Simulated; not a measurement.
# MnCuO2 (Crednerite) (C2/m): further runs

The runs below take MnCuO2 (Crednerite) through single point, with PBEsol.

The COD entry that gives the cell may itself be a prediction, so a difference from it is no test against experiment.

Everything below comes from runs of the program. Logs are shortened: lines on timing, memory, paths and dates and some standing lists are left out, and cuts for length are marked.

## Step 1: The crystal as given

Symmetry: C2/m, No. 12, monoclinic system. The conventional cell has a = 5.530 Å, b = 2.884 Å, c = 5.898 Å, α = 90.00°, β = 104.60°, γ = 90.00°. Around Cu (site symmetry 2/m) lie 2 O at 2.04 Å. Around Mn (site symmetry 2/m) lie 4 O at 1.79 Å. O (site symmetry m) is surrounded by 2 Mn at 1.79 Å and 1 Cu at 2.04 Å.

## Step 2: Single point, PBEsol, collinear spin, antiferromagnetic start

The input, input.yaml:

```yaml
crystal:
  lattice:
    - [2.765, -1.442, 0.0]
    - [2.765, 1.442, 0.0]
    - [-1.4867050749, 0.0, 5.7075486875]
  atoms:
    - { symbol: Cu, position: [0.5, 0.5, 0.5], spin: 0.6 }
    - { symbol: Mn, position: [0.0, 0.0, 0.0], spin: -4.0 }
    - { symbol: O, position: [0.584, 0.584, 0.857] }
    - { symbol: O, position: [0.416, 0.416, 0.143] }
hamiltonian:
  xc: pbesol
  pseudopotentials: { kind: paw }
magnetization:
  spin_polarized: true
kpoints:
  mp_grid: { grid: [10, 10, 5] }
scf:
  occupations: { method: fermi_dirac, width: 0.05 }
output:
  forces: true
  stress: true
  eigenvalues: true
```

Potentials or basis: built-in PAW.

Started as:

```sh
$ dft run input.yaml --threads 2 --pin off --max-ram 5632MiB --backend cpu --events-out ev --progress --plain --runs-dir out
```

What it wrote:

```text
Warning: RAYON_NUM_THREADS=2 ignored (pool sized by the plan → 2); use --threads N
Engine: dft, aarch64-unknown-linux-gnu
Pseudopotentials: kind: paw
Pseudopotential: Cu, paw, valence charge 19, recommended cutoff 420 eV (normal), Cu.paw
Pseudopotential: Mn, paw, valence charge 15, recommended cutoff 420 eV (normal), Mn.paw
Pseudopotential: O, paw, valence charge 6, recommended cutoff 420 eV (normal), O.paw
Functional definition: PBEsol
  exchange = pbesol_x
  correlation = pbesol_c
Crystal: 4 atoms, lattice volume = 45.513 Å³
Basis set: ecut = 420 eV, 883 PW (Γ), exchange–correlation on 48×48×80 points (8 copies of the dense FFT grid, shifted against one another)
Bands: 31, of which v1, the nominal top of the filled ones, is band 23 counted from 1 (22 counted from 0)
Symmetry: 4 space group operations
Space group: C2/m (ITA 12), of the structure as read, at distance tolerance 3.6e-5 Å
Magnetic group: BNS 12.58 (UNI 65), of the structure as read, at distance tolerance 3.6e-5 Å
k-points: 141 of 500
Non-local potential: Cu, projectors of the file, l = 0: 3, l = 1: 2, l = 2: 3, l = 3: 1
Non-local potential: Mn, projectors of the file, l = 0: 3, l = 1: 2, l = 2: 3, l = 3: 1
Non-local potential: O, projectors of the file, l = 0: 2, l = 1: 2, l = 2: 1
PAW form: soft (Blöchl's): semilocal exchange-correlation on the pseudo side does not see the compensation charge
PAW frozen core: Cu, regenerated for the run's functional, and the local potential with it (the file was generated under x = pbe(κ = 0.804, μ = 0.2195149727645171), c = pbe(β = 0.06672455060314922))
PAW frozen core: Mn, regenerated for the run's functional, and the local potential with it (the file was generated under x = pbe(κ = 0.804, μ = 0.2195149727645171), c = pbe(β = 0.06672455060314922))
PAW frozen core: O, regenerated for the run's functional, and the local potential with it (the file was generated under x = pbe(κ = 0.804, μ = 0.2195149727645171), c = pbe(β = 0.06672455060314922))
PAW one-centre angular grid: Cu, 590 points (default); XC on 64 Gauss nodes
PAW one-centre angular grid: Mn, 590 points (default); XC on 64 Gauss nodes
PAW one-centre angular grid: O, 110 points (default); XC on 64 Gauss nodes
Initial density: superposition of atomic densities (chi_scale 0.1, normalization cell, long waves kept (reshape's long-wave potential 0.39 eV rms))
Starting moments: Σ|m| = 4.6 μB on 2 of 4 sites
Initial wavefunctions: pseudopotential atomic-orbital guess
Functional: x = pbesol(κ = 0.804, μ = 0.12345679012345678), c = pbesol(β = 0.046)
SCF iter   1: F=—  HF=-11576.811619 eV  |F-HF|=—  |Δ(HF+E_count)|=         —  Δρ=4.75e-2 (↑4.08e-2 ↓4.75e-2)  dr2=1.53e0  dr2_m=2.92e-1  M=-3.492 μB ∫|m|=3.706 μB  β_m=0.30  ethr=3.10e-3  ⟨swp⟩=5.4  Hψ=30524  notcnv=0  defer=53
Mixer restart at iter 1: flushing history
preconditioner: auto → Kerker (q_TF=auto, 2.733 Å⁻¹)  [metal: Δε(μ)=0.007 eV  Ē_g=11.468 eV  σ=0.050 eV  W_gap=0.03  n_scr=16 (ndim 8)  ℏωp=30.1 eV  f_vac=0.001  D(μ)=1.80/eV (n_scr^D=16)]
spin=Collinear: Kerker preconditioning applied to the charge; magnetization (m = ρ↑ − ρ↓) channel mixes plain (no charge-response kernel on spin).
SCF iter   2: F=—  HF=-11576.922197 eV  |F-HF|=—  |Δ(HF+E_count)|=   1.11e-1  Δρ=3.32e-2 (↑2.90e-2 ↓3.32e-2)  dr2=6.14e-1  dr2_m=1.58e-1  M=-3.646 μB ∫|m|=3.774 μB  β_m=0.53  ethr=3.10e-3  ⟨swp⟩=2.0  Hψ=12653  notcnv=0  defer=496
SCF iter   3: F=—  HF=-11577.466216 eV  |F-HF|=—  |Δ(HF+E_count)|=   5.44e-1  Δρ=1.87e-2 (↑1.87e-2 ↓1.57e-2)  dr2=3.27e-1  dr2_m=3.00e-2  M=-3.671 μB ∫|m|=3.710 μB  β_m=0.49  ethr=1.33e-3  ⟨swp⟩=3.0  Hψ=16779  notcnv=0  defer=496
SCF iter   4: F=—  HF=-11577.474509 eV  |F-HF|=—  |Δ(HF+E_count)|=   8.29e-3  Δρ=1.01e-2 (↑9.35e-3 ↓1.01e-2)  dr2=1.32e-1  dr2_m=4.25e-3  M=-3.782 μB ∫|m|=3.806 μB  β_m=0.57  ethr=7.10e-4  ⟨swp⟩=2.1  Hψ=14714  notcnv=0  defer=496
SCF iter   5: F=—  HF=-11577.467374 eV  |F-HF|=—  |Δ(HF+E_count)|=   7.13e-3  Δρ=4.61e-3 (↑2.31e-3 ↓4.61e-3)  dr2=1.28e-2  dr2_m=1.44e-3  M=-3.770 μB ∫|m|=3.792 μB  β_m=0.67  ethr=2.87e-4  ⟨swp⟩=2.1  Hψ=12332  notcnv=0  defer=496
SCF iter   6: F=—  HF=-11577.469635 eV  |F-HF|=—  |Δ(HF+E_count)|=   2.26e-3  Δρ=2.92e-3 (↑2.92e-3 ↓1.91e-3)  dr2=7.71e-3  dr2_m=1.43e-4  M=-3.763 μB ∫|m|=3.784 μB  β_m=0.83  ethr=2.77e-5  ⟨swp⟩=2.1  Hψ=15910  notcnv=0  defer=490
SCF iter   7: F=—  HF=-11577.470448 eV  |F-HF|=—  |Δ(HF+E_count)|=   8.13e-4  Δρ=1.48e-3 (↑1.34e-3 ↓1.48e-3)  dr2=3.19e-3  dr2_m=1.32e-4  M=-3.763 μB ∫|m|=3.785 μB  β_m=0.84  ethr=1.68e-5  ⟨swp⟩=1.1  Hψ=9757  notcnv=0  defer=490
SCF iter   8: F=—  HF=-11577.470378 eV  |F-HF|=—  |Δ(HF+E_count)|=   6.94e-5  Δρ=3.18e-4 (↑3.18e-4 ↓2.97e-4)  dr2=2.65e-4  dr2_m=6.31e-6  M=-3.771 μB ∫|m|=3.793 μB  β_m=0.91  ethr=6.94e-6  ⟨swp⟩=2.0  Hψ=10959  notcnv=0  defer=492
SCF iter   9: F=—  HF=-11577.470369 eV  |F-HF|=—  |Δ(HF+E_count)|=   9.00e-6  Δρ=1.57e-4 (↑9.57e-5 ↓1.57e-4)  dr2=6.60e-5  dr2_m=1.05e-6  M=-3.771 μB ∫|m|=3.793 μB  β_m=0.88  ethr=5.75e-7  ⟨swp⟩=2.1  Hψ=12498  notcnv=0  defer=493
SCF iter  10: F=—  HF=-11577.470527 eV  |F-HF|=—  |Δ(HF+E_count)|=   1.58e-4  Δρ=9.69e-5 (↑6.61e-5 ↓9.69e-5)  dr2=1.10e-5  dr2_m=1.33e-7  M=-3.772 μB ∫|m|=3.794 μB  β_m=0.94  ethr=1.43e-7  ⟨swp⟩=1.1  Hψ=8996  notcnv=0  defer=493
SCF iter  11: F=—  HF=-11577.470527 eV  |F-HF|=—  |Δ(HF+E_count)|=   3.58e-8  Δρ=3.74e-5 (↑3.53e-5 ↓3.74e-5)  dr2=1.90e-6  dr2_m=1.82e-7  M=-3.772 μB ∫|m|=3.794 μB  β_m=0.86  ethr=2.38e-8  ⟨swp⟩=1.1  Hψ=9067  notcnv=0  defer=493
SCF iter  12: F=—  HF=-11577.470527 eV  |F-HF|=—  |Δ(HF+E_count)|=   3.60e-8  Δρ=3.72e-5 (↑3.72e-5 ↓3.13e-5)  dr2=1.35e-6  dr2_m=1.40e-8  M=-3.772 μB ∫|m|=3.794 μB  β_m=0.66  ethr=4.12e-9  ⟨swp⟩=2.0  Hψ=13857  notcnv=0  defer=493
SCF iter  13: F=—  HF=-11577.470527 eV  |F-HF|=—  |Δ(HF+E_count)|=   2.08e-7  Δρ=1.41e-5 (↑1.41e-5 ↓1.25e-5)  dr2=2.10e-7  dr2_m=2.31e-9  M=-3.772 μB ∫|m|=3.794 μB  β_m=0.83  ethr=2.94e-9  ⟨swp⟩=2.0  Hψ=10028  notcnv=0  defer=493
SCF iter  14: F=—  HF=-11577.470527 eV  |F-HF|=—  |Δ(HF+E_count)|=   1.68e-8  Δρ=6.52e-6 (↑6.52e-6 ↓4.83e-6)  dr2=3.90e-8  dr2_m=6.44e-10  M=-3.772 μB ∫|m|=3.794 μB  β_m=0.75  ethr=4.56e-10  ⟨swp⟩=2.2  Hψ=12084  notcnv=0  defer=493
SCF iter  15: F=-11577.470527 eV  HF=-11577.470527 eV  |F-HF|=9.60e-10  |Δ(HF+E_count)|=   7.77e-9  Δρ=1.03e-6 (↑1.03e-6 ↓7.95e-7)  dr2=1.76e-9  dr2_m=2.41e-11  M=-3.772 μB ∫|m|=3.794 μB  ethr=8.48e-11  ⟨swp⟩=7.0  Hψ=32855  notcnv=0
SCF 1 converged in 15 iterations: F = -11577.470527 eV  dr2 = 1.76e-9
SCF converged after 15 iterations
Magnetization: -3.7722 μB (21.1139 up, 24.8861 down)
Absolute magnetization: 3.7983 μB (∫|ρ↑−ρ↓|, with the PAW one-centre terms)
Spin contamination: 0.0556 ħ² per cell (⟨S²⟩ above its minimum at these occupations)
Per-site moments (μB) at R_I (Å): [(-0.02834138699750012, 0.8409518238388447), (-2.8220372363729926, 0.7383638023643749), (-0.08198844822853851, 0.7383638023643749), (-0.08198844822853844, 0.7383638023643749)]
Free energy (F): -11577.470527 eV
Harris-Foulkes:  -11577.470527 eV  (|F-HF|=9.60e-10)
Internal energy: -11577.459942 eV  (E = F + TS)
E sigma→0 (E₀):  -11577.465235 eV
Entropy (-TS):   -0.010585 eV (-2.646 meV/atom)
Fermi energy:    11.651457 eV
--- Per-component energies (eV) ---
  E_band       = -748.827671
  E_kinetic    = 953.148542
  E_local      = -7696.256255  (includes V_loc(G=0)·N_el)
  E_nonlocal   = 742.253942
  E_hartree    = 3261.702195
  E_xc         = -344.921792
  E_vxc        = -443.969880  (∫ρ·V_xc dr)
  E_paw        = -3207.299538  (= ΣΔE_a)
  E_vpaw       = -827.416159  (= ΣTr[D̂ρ^β])
  E_aug_tail   = 0.005201  (compensation charges beyond the density's cutoff)
  E_ewald      = -5286.538666
  E_core_change = 0.446428  (= ΣΔE_core)
  E_smearing   = -0.010585  (= −TS)
  E_closure    = -0.000000  (closes the sum)
  Σ components = -11577.470527   (vs F -11577.470527, Δ=0.00e0)
--- Forces (eV/Å), atoms counted from 1 ---
  atom   1  Cu     0.00000000     0.00000000     0.00000000
  atom   2  Mn     0.00000000     0.00000000     0.00000000
  atom   3  O      2.69343424    -0.00000000    -5.32296938
  atom   4  O     -2.69343424     0.00000000     5.32296938
  max |Σ_I F_I| component: 4.44e-16 eV/Å
--- Stress (GPa, compression-positive) ---
       13.317815      -0.000000     -14.585117
       -0.000000      24.108023      -0.000000
      -14.585116      -0.000000       4.493461
  P = ⅓ Tr σ = 13.9731 GPa (139.731 kbar)
--- Band table (eV; the first three rows and the last of 282) ---
  k-point 0 ↑: bands = ["-100.5902", "-66.5790", "-58.2246", "-58.1085", "-58.0575", "-35.8622", "-35.7516", "-34.9401", "-9.7170", "-7.0765", "3.1117", "4.3350", "5.1818", "7.1997", "7.3367", "7.8460", "8.7383", "8.7833", "9.0998", "9.2514", "9.2747", "11.2098", "11.9507", "12.3202", "13.4948", "14.6898", "16.3883", "17.3499", "20.7404", "22.5037", "25.8803"]
  k-point 1 ↑: bands = ["-100.5902", "-66.5790", "-58.2246", "-58.1085", "-58.0575", "-35.8622", "-35.7516", "-34.9401", "-9.7017", "-7.1099", "3.3235", "4.3461", "5.2070", "6.6172", "7.5315", "7.7584", "8.4696", "8.7860", "9.1010", "9.3701", "9.4786", "11.5955", "11.9485", "12.3742", "13.4299", "14.6304", "16.3591", "17.1585", "20.3274", "23.2058", "25.8606"]
  k-point 2 ↑: bands = ["-100.5902", "-66.5790", "-58.2247", "-58.1086", "-58.0575", "-35.8622", "-35.7516", "-34.9401", "-9.6763", "-7.1641", "3.7771", "4.3645", "5.2995", "5.7948", "7.6066", "7.6341", "8.2162", "8.7892", "9.1025", "9.5083", "9.7024", "11.9448", "11.9970", "12.7075", "13.3107", "14.4973", "16.3114", "16.7453", "20.0245", "24.0686", "25.8813"]
  k-point 140 ↓: bands = ["-100.6140", "-70.2947", "-58.2548", "-58.1285", "-58.0886", "-39.2717", "-39.2635", "-39.0088", "-8.9898", "-7.7203", "2.6576", "3.9331", "4.0091", "5.7692", "6.6379", "6.9847", "8.1518", "8.8962", "9.0859", "9.2702", "9.3365", "9.4683", "9.6812", "10.1473", "11.2424", "12.9358", "14.4827", "15.2300", "20.4920", "20.7585", "22.8919"]
```

Run time: 14 s. Hardware: 2 threads of Arm Neoverse V2, shared host; peak memory 0.56 GiB.

What came out:

* Free energy: -11577.4705 eV
* Pressure: 14.0 GPa
* Largest force: 5.966 eV/Å
* Band gap on the k mesh: none (metal or under the smearing width)
* Net moment: -3.77 μB per cell
* Absolute moment: 3.80 μB per cell
* Site moments: Cu -0.03; Mn -2.82; O -0.08 μB

Forces in eV/Å, atoms in the order of the input:
```
Cu   0.000  0.000  0.000
Mn   0.000  0.000  0.000
O    2.693  0.000 -5.323
O   -2.693  0.000  5.323
```

Stress tensor (GPa, compression positive):
```
 13.32   0.00 -14.59
  0.00  24.11   0.00
-14.59   0.00   4.49
```

Caveat: the pressure holds a Pulay correction of +0.6 GPa for the finite cutoff; the cell's inner coordinates are idealised or old, which leaves forces on the atoms; semilocal functionals often make such compounds metallic where correlation or magnetic order opens a gap, which also shifts bond lengths; the PAW data sets come from PBE, with cores solved anew for the run's functional, which leaves a small shift of forces and pressure.

## Step 3: Single point, PBEsol, collinear spin, ferrimagnetic start

Edit input.yaml of step 2 so:

```diff
@@ -7,3 +7,3 @@
     - { symbol: Cu, position: [0.5, 0.5, 0.5], spin: 0.6 }
-    - { symbol: Mn, position: [0.0, 0.0, 0.0], spin: -4.0 }
+    - { symbol: Mn, position: [0.0, 0.0, 0.0], spin: -2.0 }
     - { symbol: O, position: [0.584, 0.584, 0.857] }
```

Potentials or basis: built-in PAW.

Started as:

```sh
$ dft run input.yaml --threads 2 --pin off --max-ram 5632MiB --backend cpu --events-out ev --progress --plain --runs-dir out
```

It took 13 s on 2 threads of Arm Neoverse V2, shared host; peak memory 0.56 GiB.

It converged, with:

```
Free energy            : -11577.4705 eV
Pressure               : 14.0 GPa
Largest force          : 5.966 eV/Å
Band gap on the k mesh : none (metal or under the smearing width)
Net moment             : -3.77 μB per cell
Absolute moment        : 3.80 μB per cell
Site moments           : Cu -0.03; Mn -2.82; O -0.08 μB
```

Forces on the atoms (eV/Å):
```
Cu   0.000  0.000  0.000
Mn   0.000  0.000  0.000
O    2.693  0.000 -5.323
O   -2.693  0.000  5.323
```

Stress tensor (GPa, compression positive):
```
 13.32   0.00 -14.59
  0.00  24.11   0.00
-14.59   0.00   4.49
```

Levels at points of the mesh, in eV from the Fermi level:
Spin up:
```tsv
k point	band 17	band 18	band 19	band 20	band 21	band 22	band 23	band 24	band 25	band 26
(0.00, 0.00, 0.00)	-2.91	-2.87	-2.55	-2.40	-2.38	-0.44	0.30	0.67	1.84	3.04
(0.00, -0.50, 0.00)	-3.29	-2.47	-2.28	-2.14	-1.49	-0.19	0.62	1.19	2.23	2.77
(-0.50, -0.50, 0.00)	-3.46	-2.54	-2.41	-2.16	-1.79	0.92	1.01	1.24	1.34	2.08
```
Spin down:
```tsv
k point	band 23	band 24	band 25	band 26	band 27	band 28
(0.00, 0.00, 0.00)	-2.43	-2.00	0.29	0.65	3.00	5.31
(0.00, -0.50, 0.00)	-2.03	-1.55	0.03	1.44	1.81	3.96
(-0.50, -0.50, 0.00)	-1.88	-1.62	-0.42	1.11	2.95	3.61
```

Caveat: the pressure holds a Pulay correction of +0.6 GPa for the finite cutoff; the cell's inner coordinates are idealised or old, which leaves forces on the atoms; semilocal functionals often make such compounds metallic where correlation or magnetic order opens a gap, which also shifts bond lengths; the PAW data sets come from PBE, with cores solved anew for the run's functional, which leaves a small shift of forces and pressure. With open d or f shells a metallic result of PBEsol can be an artefact of self-interaction; +U or a hybrid may open a gap.
